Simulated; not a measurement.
A 14-atom cell of MgIn2O4 (Fd-3m) from a materials database, relaxed with r2SCAN. Around Mg lie 4 O at 2.03 Å; around In lie 6 O at 2.18 Å; around O lie 1 Mg at 2.03 Å and 3 In at 2.18 Å.

Space group Fd-3m:1 (No. 227). a = 8.944 Å, b = 8.944 Å, c = 8.944 Å, α = 90.00°, β = 90.00°, γ = 90.00°
```json
{"atom": "Mg", "site": "8a", "symmetry": "-43m", "x": "0.2500", "y": "0.2500", "z": "0.2500"}
{"atom": "In", "site": "16d", "symmetry": ".-3m", "x": "0.1250", "y": "0.8750", "z": "0.3750"}
{"atom": "O", "site": "32e", "symmetry": ".3m", "x": "0.3689", "y": "0.8689", "z": "0.3689"}
```

The questions ask for values computed with an electronic-structure code on this geometry. Calculated for a static, non-magnetic cell.

(1) What gap does r2SCAN give, and where are the band edges?

(2) How does the gap change from r2SCAN to PBE (6×6×6)?

(3) What does PBE+SOC give for the gap (6×6×6 mesh)?

(4) Estimate the gap with PBE0 on 4×4×4.

## Answers

(1) The r2SCAN gap is direct at Γ: 2.60 eV.

(2) With PBE the gap is 2.04 eV and direct, at Γ. The gap differs by -0.56 eV from r2SCAN's.

(3) The PBE+SOC gap is direct at Γ: 2.04 eV. Spin-orbit coupling itself accounts for 0.00 eV. The gap differs by -0.56 eV from r2SCAN's.

(4) With PBE0 the gap is 4.25 eV and direct, at Γ. The gap differs by +1.65 eV from r2SCAN's.

Only the levels marked +SOC include spin-orbit coupling.

The meshes of the hybrids are coarse, so their gaps aren't converged to the digits shown.

Time and hardware: 6 timed runs behind this (inputs of 14 atoms) took 5.9 to 74 s of wall time each (median 8.5 s), on one NVIDIA H100 GPU, with 2 threads of AMD EPYC 7R13 (Zen 3). For example: r2SCAN single point, 5.9 s; PBE band structure, 6.6 s; PBE relaxation, 10 s; r2SCAN relaxation, 13 s; PBE0 single point, 74 s. Each time covers all that its run computed. The hosts were shared, so the times are rough. The program was a development build.
